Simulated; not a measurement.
CaF2 (Fluorite): the effect of functional

The system is CaF2 (Fluorite).

```
CELL_PARAMETERS angstrom
0.00000 2.78456 2.78456
2.78456 0.00000 2.78456
2.78456 2.78456 0.00000
ATOMIC_POSITIONS crystal
Ca 0.00000 0.00000 0.00000
F 0.75000 0.75000 0.75000
F 0.25000 0.25000 0.25000
```

The cell isn't the ideal one: volume scaled by 1.06.

Alike in all runs:

| Item | Value |
| --- | --- |
| Program | unnamed code |
| Task | single point |
| Potentials or basis | all-electron LAPW, scalar-relativistic |
| Basis error allowed | 0.002 eV/atom |
| k mesh | 8 × 8 × 8 |
| Occupations | fermi-dirac, width 0.05 eV |
| Spin | no spin polarisation |

```tsv
functional	cutoff	gap on the mesh (eV)	pressure (GPa)
LDA	230 eV (chosen from the basis error)	?	?
PBEsol	231 eV (chosen from the basis error)	6.78	-5.8
r2SCAN	231 eV (chosen from the basis error)	7.62	-5.4
```

What does the run with functional LDA give?

gap on the mesh 6.58 eV; pressure -10.0 GPa.

A k mesh can miss the band edges.

Wall time of the runs with 3 atoms in the input: r2SCAN single point, 4.8 s; PBEsol single point, 5.1 s; LDA single point, 5.5 s. They ran on 2 threads of AMD EPYC 7R43 (Zen 3). This isn't a like-for-like benchmark. The hosts were shared, and the program was a development build.
